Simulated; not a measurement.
# PdRh under changes of volume

One of the cells (14.811 Å³/atom); the others are scaled copies at fixed shape and fractional positions:

```
Pd Rh
1.0
     1.37921    0.79629    4.49525
    -1.37921    0.79629    4.49525
     0.00000   -1.59258    4.49525
Pd Rh
1 1
Direct
  0.00000 0.00000 0.00000
  0.50000 0.50000 0.50000
```

The cell comes from a database or a generator and needn't be the stable form of this composition.

- Program: an electronic-structure code
- Functional: PBE
- Potentials or basis: all-electron LAPW, scalar-relativistic
- Cutoff: 285 eV (chosen from the basis error)
- Basis error allowed: 0.0005 eV/atom
- k mesh: 11 × 11 × 11
- Occupations: fermi-dirac, width 0.05 eV
- Spin: no spin polarisation

| volume (Å³/atom) | energy over the lowest point (meV/atom) | pressure (GPa) |
| --- | --- | --- |
| 13.922 | ? | ? |
| 14.218 | 8.16 | 7.0 |
| 14.515 | 0.00 | 2.1 |
| 14.811 | 0.20 | -2.1 |
| 15.107 | 7.79 | -5.8 |
| 15.403 | 21.85 | -9.1 |
| 15.699 | 41.60 | -12.0 |

Question: What does the run at 13.922 Å³/atom give?

Answer: Energy over the lowest point 25.85 meV/atom; pressure 12.5 GPa.

Worked out: A Birch-Murnaghan fit of order 3 (a polynomial in V^(-2/3)) to the other rows has its minimum at 14.65 Å³/atom with B0 = V·E''(V) = 211 GPa and B' = 5.3 at fixed shape and positions, which overstates the stiffness. It gives 25.81 meV/atom at 13.922 Å³/atom, against the run's 25.85, and -dE/dV = 12.3 GPa, against 12.5.

Energies are extrapolated to zero smearing.

Timing: 7 timed runs behind this (PBE single point; inputs of 2 atoms) took 30 to 36 s of wall time each (median 31 s), on one thread of Intel Xeon 6975P-C (Granite Rapids). Launch command: `dft run input.yaml --threads 1 --pin off --max-ram 3072MiB --backend cpu --events-out ev --progress --plain --runs-dir out`. The hosts were shared with other jobs. The program was a development build.
